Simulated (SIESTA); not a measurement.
**SnPt under changes of volume**

One of the cells (20.210 Å³/atom); the others are scaled copies at fixed shape and fractional positions:

```
Pt Sn
1.0
     4.12856    0.00000    0.00000
    -2.06428    3.57544    0.00000
     0.00000    0.00000    5.47653
Pt Sn
2 2
Cartesian
  0.0000 0.0000 2.7383
  0.0000 0.0000 0.0000
  2.0643 1.1918 4.1074
  0.0000 2.3836 1.3691
```

```yaml
Program: SIESTA 5.4.2
Functional: PBEsol
Potentials_or_basis: PseudoDojo 0.4 standard (PBEsol files)
Basis: DZP (energy shift 0.003 Ry; two zetas on semicore shells)
Grid_cutoff: 800 Ry
Energy_shift: 0.003 Ry
k_mesh: 8 × 8 × 5
Occupations: fermi-dirac, width 0.05 eV
Spin: no spin polarisation
```

| volume (Å³/atom) | energy over the lowest point (meV/atom) | pressure (GPa) |
| --- | --- | --- |
| 18.625 | ? | ? |
| 19.022 | 42.70 | 11.5 |
| 19.418 | 19.45 | 7.4 |
| 20.210 | 0.00 | 0.8 |
| 20.607 | 1.80 | -2.1 |
| 21.003 | 10.07 | -4.4 |

Problem. What does the run at 18.625 Å³/atom give?

Solution. Energy over the lowest point 76.76 meV/atom; pressure 16.1 GPa.

Worked out: A Birch-Murnaghan fit of order 3 (a polynomial in V^(-2/3)) to the other rows has its minimum at 20.31 Å³/atom with B0 = V·E''(V) = 148 GPa and B' = 5.3 at fixed shape and positions, which overstates the stiffness. It gives 76.67 meV/atom at 18.625 Å³/atom, against the run's 76.76, and -dE/dV = 16.0 GPa, against 16.1.

Energies are extrapolated to zero smearing.

Caveats: short orbitals over semicore shells can move pressures by several GPa; the basis of atomic orbitals isn't converged, which shifts pressures, moduli and gaps.

Time and hardware: 6 timed runs behind this (PBEsol single point; inputs of 4 atoms) needed 2.1 to 2.4 min of wall time each (median 2.2 min), on one thread of Arm Neoverse V1. Launch command of the longest: `siesta SnPt.fdf > SnPt.out 2>&1`. The hosts were shared with other jobs.
